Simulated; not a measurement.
Al2Os:

```
Os Al
1.0
    -1.57766    1.57766    4.15127
     1.57766   -1.57766    4.15127
     1.57766    1.57766   -4.15127
Os Al
1 2
Direct
  0.00000 0.00000 0.00000
  0.66133 0.66133 0.00000
  0.33867 0.33867 0.00000
```

The cell comes from a database or a generator and needn't be the stable form of this composition.

```yaml
Program: an electronic-structure code
Task: relaxation of cell and atoms
Functional: revPBE
Potentials_or_basis: built-in PAW
Cutoff: "420 eV (not typed: the program's choice for these potentials)"
k_mesh: 12 × 12 × 12
Occupations: fermi-dirac, width 0.05 eV
Spin: no spin polarisation
```

At the start: volume 13.78 Å³/atom.

Problem. How do energy, volume and symmetry change on relaxing?

Solution. It ends after 5 steps and the volume is 14.25 Å³/atom (+3.4 %); space group I4/mmm (No. 139, to 0.05 Å).

Step by step:
```csv
step,energy change (eV),largest force (eV/Å),volume (Å³)
1,0.0000,0.1350,41.33
2,-0.0258,0.0060,43.26
3,-0.0294,0.0027,42.78
4,-0.0294,0.0010,42.76
5,-0.0301,0.0009,42.76
```

Final structure:
```
CELL_PARAMETERS angstrom
-1.59753 1.59753 4.18827
1.59753 -1.59753 4.18827
1.59753 1.59753 -4.18827
ATOMIC_POSITIONS crystal
Os 0.00000 0.00000 0.00000
Al 0.66162 0.66162 0.00000
Al 0.33838 0.33838 0.00000
```

Caveat: the plane-wave basis is chosen anew once the cell has moved, so the energies of steps on either side of that aren't comparable; the PAW data sets come from PBE, with cores solved anew for the run's functional, which leaves a small shift of forces and pressure.

Time and hardware: the revPBE cell relaxation behind this (3 atoms in its input) needed 23 s on 2 threads of Arm Neoverse N1, with a peak memory of 0.39 GiB. The command was `dft run input.yaml --threads 2 --pin off --max-ram 5632MiB --backend cpu --events-out ev --progress --plain --runs-dir out`. The host was shared, so the time is rough. The program was a development build.
